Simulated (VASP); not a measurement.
Write the native input for VASP 6.6.1 that does the following.

```
Task                   : relaxation of shape and atoms at fixed volume
Functional             : PBE
Potentials or basis    : VASP PAW PBE potentials, release 64 (B, P)
Cutoff                 : 600 eV
k mesh                 : 12 × 12 × 6
Occupations            : gaussian, width 0.02 eV
Spin                   : no spin polarisation
Dipole correction      : no
Further INCAR settings : ALGO = Fast; EDIFF = 1e-06; IBRION = 2; EDIFFG = -0.01; NSW = 50; ISIF = 4
```

The structure of BP lies in POSCAR:

```
BP
1.0
    3.1340622651      0.0000000000      0.0000000000
   -1.5670311325      2.7141775386      0.0000000000
    0.0000000000      0.0000000000      5.1985085186
B P
2 2
Direct
    0.6666666667      0.3333333333      0.5004821994
    0.3333333333      0.6666666667      0.0004821994
    0.6666666667      0.3333333333      0.8745178006
    0.3333333333      0.6666666667      0.3745178006
```

Measurements of this composition are mostly on another form, of space group No. 216.

The input as run:

INCAR

```
ALGO = Fast ; EDIFF = 1E-6
EDIFFG = -0.01 ; ENCUT = 600
GGA = PE ; IBRION = 2
ISIF = 4 ; ISMEAR = 0
LASPH = T ; LCHARG = F
LREAL = F ; LWAVE = F
NELM = 100 ; NSW = 50
PREC = Accurate ; SIGMA = 0.02
```

KPOINTS

```
k-points
0
Gamma
  12 12 6
```

Potentials or basis: VASP PAW PBE potentials, release 64 (B, P).

The run is started by

```console
$ cat potpaw_PBE.64/B/POTCAR potpaw_PBE.64/P/POTCAR > POTCAR
$ mpirun -np 1 vasp_std > vasp.out
```

It gave:

```
Energy gained by relaxing    : 0.0 meV/atom
Ionic steps                  : 3
Pressure after relaxing      : 11.0 GPa
Largest force after relaxing : 0.007 eV/Å
Band gap on the k mesh       : 0.77 eV, indirect (least direct gap 2.75 eV)
```

It took 40 s on 1 thread of Intel(R) Xeon(R) 6975P-C (Granite Rapids), on a shared host, peak memory 0.2 GiB.
